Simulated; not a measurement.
# TlI: zone-centre modes at 5 GPa

Computed with an electronic-structure code, DFT PBE+D3(BJ), scalar-relativistic, plane waves, PAW. Cutoff 420 eV, 8×8×8 k-points (Γ-centred), fixed occupations. No spin polarisation. Phonons by linear response, acoustic sum rule imposed.

The cell, relaxed at 5 GPa:
```xyz
2
Lattice="3.9707 0.0000 0.0000 0.0000 3.9707 0.0000 0.0000 0.0000 3.9707" Properties=species:S:1:pos:R:3 pbc="T T T"
Tl    0.0000    0.0000    0.0000
I     1.9854    1.9854    1.9854
```

Spin–orbit coupling is left out, which matters for heavy elements. Other phases may be more stable at this pressure. The run warned that the force constants aren't converged on this k mesh, so the frequencies and all that is formed from them are rough. The bands were filled as in an insulator; under compression the gap may have closed between mesh points.

(1) Is this structure stable against zone-centre distortions?

(2) List the optical modes at Γ without the LO field (i marks imaginary ones).

## Answers

(1) Yes, at Γ: no optical mode is imaginary. Strains and other wave vectors aren't tested by this run.

(2)
```
frequency (meV) degeneracy IR intensity of the level ((D/Å)²/amu)
            8.1           3                                    5.15
```

Cost: the PBE+D3(BJ) phonon run behind this took 1.9 min of wall time on one thread (processor not recorded). The command was `dft run input.yaml --threads 1 --pin off --max-ram 1228MiB --backend cpu --events-out ev --progress --plain --runs-dir out`. The program was a development build.
